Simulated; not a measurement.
## TlBr at several levels of theory

One geometry, relaxed with PBE+D3(BJ), and single points on it; plane waves with PAW potentials, scalar-relativistic unless the row names spin-orbit coupling. No spin polarisation. Meshes are on the primitive cell of 4 atoms. Gaps are the least over mesh and band path; pressure is positive in compression. Smearing is Gaussian, 0.02 eV. Rows that don't name D3 lack it, which shows in their pressure. Stresses of the hybrids are converged loosely, to a few tenths of a GPa.

```cif
data_structure
_symmetry_space_group_name_H-M 'Cmcm'
_symmetry_Int_Tables_number 63
_cell_length_a 4.3663
_cell_length_b 12.3860
_cell_length_c 4.9890
_cell_angle_alpha 90.000
_cell_angle_beta 90.000
_cell_angle_gamma 90.000
_cell_volume 269.81
loop_
_atom_site_label
_atom_site_type_symbol
_atom_site_symmetry_multiplicity
_atom_site_Wyckoff_symbol
_atom_site_fract_x
_atom_site_fract_y
_atom_site_fract_z
_atom_site_occupancy
Tl1 Tl 4 c 0.00000 0.61231 0.75000 1
Br1 Br 4 c 0.50000 0.63440 0.25000 1
```

```csv
level,cutoff (eV),k mesh,gap (eV),pressure (GPa),rough cost with bands (core-min)
HSE06,420,4×4×4,2.83,0.9,14
```

Q: What does PBE0 give on the same cell?

A:
```csv
level,cutoff (eV),k mesh,gap (eV),pressure (GPa),rough cost with bands (core-min)
PBE0,420,4×4×4,3.43,0.9,13
```

Spin-orbit coupling is left out except in a row that names it, which matters for the bands of heavy elements.

This form isn't the usual stable structure of the compound.

Hardware used for the timed runs behind this: 2 threads of Arm Neoverse V2. The hosts were shared, and the program was a development build.
